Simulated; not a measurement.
Structure: NbInO4 (P2/c) from a database structure, at its r2SCAN minimum. The symmetry is P2/c (No. 13, monoclinic); a = 4.858 Å, b = 5.797 Å, c = 5.153 Å, β = 91.0° in the conventional setting, 12.09 Å³ an atom. Around Nb lie 6 O at 1.88–2.16 Å; around In lie 6 O at 2.12–2.24 Å; around O lie 1 Nb at 1.88 Å and 2 In at 2.16–2.24 Å; around O lie 2 Nb at 1.98–2.16 Å and 1 In at 2.12 Å.

```yaml
crystal:
  lattice:
    - [4.85841, 0.00000, -0.00659]
    - [0.00000, 5.79733, 0.00000]
    - [-0.08455, 0.00000, 5.15270]
  atoms:
    - { symbol: Nb, position: [0.00000, 0.82176, 0.75000] }
    - { symbol: Nb, position: [0.00000, 0.17824, 0.25000] }
    - { symbol: In, position: [0.50000, 0.31881, 0.75000] }
    - { symbol: In, position: [0.50000, 0.68119, 0.25000] }
    - { symbol: O, position: [0.25967, 0.38119, 0.40154] }
    - { symbol: O, position: [0.74033, 0.38119, 0.09846] }
    - { symbol: O, position: [0.74033, 0.61881, 0.59846] }
    - { symbol: O, position: [0.25967, 0.61881, 0.90154] }
    - { symbol: O, position: [0.21490, 0.89735, 0.43849] }
    - { symbol: O, position: [0.78510, 0.89735, 0.06151] }
    - { symbol: O, position: [0.78510, 0.10265, 0.56151] }
    - { symbol: O, position: [0.21490, 0.10265, 0.93849] }
```

3 runs of a PAW code on this cell differ in the functional (and in the settings that go with it). Levels are in eV from each run's valence top; v1 is the last filled band, c1 the first empty one.

Run A, mean stress 0.0 GPa (compression positive):

| point | v5 | v3 | v1 | c1 | c2 | c3 |
| --- | --- | --- | --- | --- | --- | --- |
| Γ | -0.65 | -0.51 | -0.15 | 4.00 | 4.47 | 4.55 |
| Z | -0.84 | -0.56 | -0.08 | 3.81 | 4.62 | 4.71 |
| D | -0.81 | -0.54 | -0.35 | 4.05 | 4.05 | 4.76 |
| B | -0.70 | -0.43 | -0.26 | 3.90 | 3.90 | 4.53 |

Run B, mean stress -2.4 GPa (compression positive):

| point | v5 | v3 | v1 | c1 | c2 | c3 |
| --- | --- | --- | --- | --- | --- | --- |
| Γ | -0.69 | -0.48 | -0.18 | 5.06 | 5.55 | 5.70 |
| Z | -0.90 | -0.57 | -0.06 | 4.88 | 5.72 | 5.84 |
| D | -0.85 | -0.57 | -0.36 | 5.13 | 5.13 | 5.88 |
| B | -0.71 | -0.47 | -0.24 | 4.94 | 4.94 | 5.65 |

Run C, mean stress -2.4 GPa (compression positive):

| point | v5 | v3 | v1 | c1 | c2 | c3 |
| --- | --- | --- | --- | --- | --- | --- |
| Γ | -0.69 | -0.48 | -0.18 | 5.82 | 6.32 | 6.47 |
| Z | -0.91 | -0.56 | -0.06 | 5.64 | 6.49 | 6.62 |
| D | -0.85 | -0.57 | -0.36 | 5.90 | 5.90 | 6.66 |
| B | -0.72 | -0.47 | -0.24 | 5.70 | 5.70 | 6.42 |

Problem. Match the runs to r2SCAN, HSE06, PBE0.

Solution. A is r2SCAN, B is HSE06, C is PBE0. In order of the gap: r2SCAN 3.77, HSE06 4.81, PBE0 5.57 eV. The stress vanishes for r2SCAN, which relaxed the cell.

No spin polarisation and no zero-point or thermal motion.

Spin-orbit coupling is left out, which matters wherever the heavy atoms make up the band edges.

The program warns that its thresholds are loose for a hybrid's stress.

The meshes of the hybrids are coarse, so their gaps aren't converged to the digits shown.

Wall-clock times with 12 atoms in the input: r2SCAN single point, 3.4 s; PBE relaxation, 7.5 s; PBE band structure, 13 s; r2SCAN relaxation, 16 s; HSE06 single point, 83 s; PBE0 single point, 1.7 min. They ran on one NVIDIA H100 GPU, with 2 threads of AMD EPYC 7R13 (Zen 3). The times give a sense of scale, and aren't a controlled comparison. The hosts were shared with other jobs. The program was a development build.
